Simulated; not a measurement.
# Bands of TaS$_{2}$

```
CELL_PARAMETERS angstrom
3.31400 0.00000 0.00000
-1.65700 2.87001 0.00000
0.00000 0.00000 12.09700
ATOMIC_POSITIONS crystal
Ta 0.00000 0.00000 0.25000
Ta 0.00000 0.00000 0.75000
S 0.33333 0.66667 0.12120
S 0.66667 0.33333 0.62120
S 0.33333 0.66667 0.37880
S 0.66667 0.33333 0.87880
```

Atom numbers follow the list: Ta1, Ta2, S3, S4, S5, S6.

The cell is COD entry 9007815, as deposited and not checked against the literature; nothing was relaxed.

No spin–orbit coupling, which matters for the heavy atoms here.

All numbers below come from an electronic-structure code, DFT, PBEsol, all-electron LAPW, scalar-relativistic.

Sampling and basis: a Γ-centred 7×7×2 k mesh, Fermi–Dirac smearing of 0.01 eV, basis error target 0.5 meV/atom, no spin polarisation; the mesh is coarse along some axis.

Points in fractions of the reciprocal vectors of this cell: Γ (0, 0, 0), M (0.5, 0, 0), K (0.333, 0.333, 0), A (0, 0, 0.5), L (0.5, 0, 0.5), H (0.333, 0.333, 0.5). The path joins them by straight lines in the order Γ–M–K–Γ–A–L–H–A–L; legs that retrace an earlier one aren't tabulated. Energies are in eV from the Fermi level.

Task: Is there a gap?

Result: none: bands cross the Fermi level, a metal.

Task: List the levels between -5 and 5 eV at the symmetry points.

Result: 
Γ: -2.58, -2.43 (×2), -2.39 (×2), -1.27 (×2), -1.23 (×2), -0.14, 0.63, 1.72, 3.21 (×2), 3.37 (×2), 3.43 (×2), 3.49 (×2), 4.69, 4.99
M: -4.74, -4.16, -3.86, -3.79, -2.97, -2.83, -2.21, -1.34, -1.07, -0.88, -0.43, -0.10, 3.70, 3.77, 3.97, 4.06, 4.13, 4.89, 4.95
K: -4.89, -4.56, -4.13 (×2), -3.32 (×2), -3.04, -2.45, -1.82 (×2), 0.74 (×2), 2.41, 2.45, 4.32 (×2), 4.75 (×2)
A: -2.41 (×4), -1.49 (×2), -1.25 (×4), 1.41 (×2), 3.26 (×4), 3.49 (×4), 4.85 (×2)
L: -4.58 (×2), -3.74 (×2), -2.90 (×2), -1.63 (×2), -1.20 (×2), -0.17 (×2), 3.73 (×2), 4.01 (×2), 4.33 (×2)
H: -4.75 (×2), -4.00 (×2), -3.47 (×2), -2.73 (×2), -1.78 (×2), 0.76 (×2), 2.43 (×2), 3.98 (×2)

Timing: the run behind this (6 atoms in its input) took 98 s (wall time) on 2 threads of Arm Neoverse V2, with a peak memory of 0.67 GiB. The command was `dft run input.yaml --threads 2 --pin off --max-ram 8192MiB --backend cpu --events-out ev --progress --plain --runs-dir out`. The host was shared, so the time is rough. The program was a development build.
